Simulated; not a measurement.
## TaC: the effect of functional

TaC:

```
Ta C
1.0
     0.00000    2.19296    2.19296
     2.19296    0.00000    2.19296
     2.19296    2.19296    0.00000
Ta C
1 1
Cartesian
  0.0000 0.0000 0.0000
  2.1930 2.1930 2.1930
```

The cell isn't the ideal one: volume scaled by 0.96.

Alike in all runs:

```yaml
Program: an electronic-structure code
Task: single point
Potentials_or_basis: all-electron LAPW, scalar-relativistic
Basis_error_allowed: 0.001 eV/atom
k_mesh: 10 × 10 × 10
Occupations: fermi-dirac, width 0.05 eV
Spin: no spin polarisation
```

```csv
functional,cutoff,pressure (GPa)
LDA,341 eV (chosen from the basis error),?
PBEsol,340 eV (chosen from the basis error),13.2
r2SCAN,340 eV (chosen from the basis error),19.1
```

**Question.** What does the run with functional LDA give?

**Answer.** Pressure 6.6 GPa.

Cost: 3 timed runs behind this (inputs of 2 atoms) needed 14 to 17 s of wall time each, on one thread of Arm Neoverse V1. The hosts were shared, and the program was a development build.
